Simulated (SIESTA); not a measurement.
The system is MnSe.

```xyz
2
Lattice="0.0000 2.9100 2.9100 2.9100 0.0000 2.9100 2.9100 2.9100 0.0000" Properties=species:S:1:pos:R:3 pbc="T T T"
Se    4.3650    4.3650    4.3650
Mn    0.0000    0.0000    0.0000
```

```yaml
Program: SIESTA 5.4.2
Task: relaxation of cell and atoms
Functional: PBEGcGxLO
Potentials_or_basis: PseudoDojo 0.4 standard (PBE files)
Basis: SZP (energy shift 0.002 Ry)
Grid_cutoff: 1200 Ry
Energy_shift: 0.002 Ry
k_mesh: 6 × 6 × 6
Occupations: fermi-dirac, width 0.05 eV
Spin: collinear spin, random start
Starting_moments: "[0.0, 2.92] μB"
Hubbard_terms: Mn d U = 4.5 eV
```

At the start: pressure 5.0 GPa; volume 24.64 Å³/atom.

**Question.** How do energy, volume and symmetry change on relaxing?

**Answer.** Over 4 steps the energy falls by 27.5 meV/atom and the volume is 26.51 Å³/atom (+7.6 %); space group F-43m (No. 216, to 0.05 Å); moment 5.00 μB per cell.

The path:
| step | energy change (eV) | largest force (eV/Å) | pressure (GPa) | volume (Å³) |
| --- | --- | --- | --- | --- |
| 1 | 0.0000 | 0.0000 | 5.05 | 49.28 |
| 2 | -0.0058 | 0.0000 | 4.74 | 49.47 |
| 3 | -0.0546 | 0.0001 | 0.39 | 52.66 |
| 4 | -0.0550 | 0.0001 | -0.03 | 53.02 |

Final structure:
```yaml
crystal:
  lattice:
    - [0.00009, 2.98174, 2.98174]
    - [2.98174, 0.00009, 2.98174]
    - [2.98174, 2.98174, 0.00009]
  atoms:
    - { symbol: Se, position: [0.75000, 0.75000, 0.75000] }
    - { symbol: Mn, position: [0.00000, 0.00000, 0.00000] }
```

Caveat: short orbitals over semicore shells can move pressures by several GPa; the potentials were made for another functional, which shifts forces and pressure; the basis of atomic orbitals isn't converged, which shifts pressures, moduli and gaps; a cell with one magnetic atom can't hold antiferromagnetic order, which such compounds often take.

Run time: the PBEGcGxLO+U cell relaxation behind this (2 atoms in its input) took 2.9 min on one thread of Arm Neoverse V1. Launch command: `siesta < MnSe.fdf > MnSe.out 2>&1`. The host was shared, so the time is rough.
